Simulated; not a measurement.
## YTl: do energies and stresses tell the same story?

Method: DFT PBE, scalar-relativistic, plane waves, PAW.

Cutoff 420 eV; k points 12×12×12 on the computed 2-atom cell (Γ-centred); Gaussian smearing, width 0.10 eV; no spin polarisation.

Relaxed cell: Pm-3m, a = 3.803 Å, b = 3.803 Å, c = 3.803 Å, α = 90.00°, β = 90.00°, γ = 90.00°, 2 atoms in the primitive cell. Whether it is the stable form of this composition wasn't checked.

Energies at zero smearing and pressures from the stress tensor, at volumes with shape and atoms relaxed:
```json
{"V (Å³/atom)": "24.193", "E − E(first) (meV/atom)": "0.00", "P (GPa)": "9.31"}
{"V (Å³/atom)": "25.018", "E − E(first) (meV/atom)": "-39.77", "P (GPa)": "6.33"}
{"V (Å³/atom)": "25.843", "E − E(first) (meV/atom)": "-65.58", "P (GPa)": "3.86"}
{"V (Å³/atom)": "26.667", "E − E(first) (meV/atom)": "-79.91", "P (GPa)": "1.78"}
{"V (Å³/atom)": "27.492", "E − E(first) (meV/atom)": "-84.33", "P (GPa)": "0.00"}
{"V (Å³/atom)": "28.317", "E − E(first) (meV/atom)": "-80.21", "P (GPa)": "-1.51"}
{"V (Å³/atom)": "29.142", "E − E(first) (meV/atom)": "-68.94", "P (GPa)": "-2.78"}
{"V (Å³/atom)": "30.241", "E − E(first) (meV/atom)": "-44.80", "P (GPa)": "-4.18"}
```

Q: Check P = −dE/dV between neighbouring volumes, and get the bulk modulus from the pressures alone.

A: With 1 eV/Å³ = 160.2 GPa:
```json
{"middle V (Å³/atom)": "24.605", "−ΔE/ΔV (GPa)": "7.725", "mean P (GPa)": "7.819"}
{"middle V (Å³/atom)": "25.430", "−ΔE/ΔV (GPa)": "5.016", "mean P (GPa)": "5.094"}
{"middle V (Å³/atom)": "26.255", "−ΔE/ΔV (GPa)": "2.783", "mean P (GPa)": "2.821"}
{"middle V (Å³/atom)": "27.080", "−ΔE/ΔV (GPa)": "0.859", "mean P (GPa)": "0.887"}
{"middle V (Å³/atom)": "27.905", "−ΔE/ΔV (GPa)": "-0.800", "mean P (GPa)": "-0.758"}
{"middle V (Å³/atom)": "28.729", "−ΔE/ΔV (GPa)": "-2.190", "mean P (GPa)": "-2.148"}
{"middle V (Å³/atom)": "29.692", "−ΔE/ΔV (GPa)": "-3.516", "mean P (GPa)": "-3.480"}
```

The two differ by 0.09 GPa at most. The mean of two end pressures misses the average over a step by about ΔV² P″/12, up to 0.04 GPa here; with that taken off 0.05 GPa remains. The stress is the derivative of the free energy, not of the energy at zero smearing, and with free energies 0.01 GPa remains. Around V = 27.492 Å³/atom, the two neighbours give B = −V ΔP/ΔV = 27.492 × 3.29 / 1.650 = 54.9 GPa, against B0 = 54.4 GPa from the Birch–Murnaghan fit of the energies.

Spin–orbit coupling is left out, which can shift energies with elements as heavy as these.

Wall-clock times with 2 atoms in the input, where recorded: PBE single point (8 runs), 3.7 to 20 s each; PBE cell relaxation, 23 s. They ran on one thread of Arm Neoverse V1. Launch command: `dft run input.yaml --threads 1 --pin off --max-ram 2560MiB --backend cpu --events-out ev --progress --plain --runs-dir out`. The times give a sense of scale, and aren't a controlled comparison. The hosts were shared, and the program was a development build.
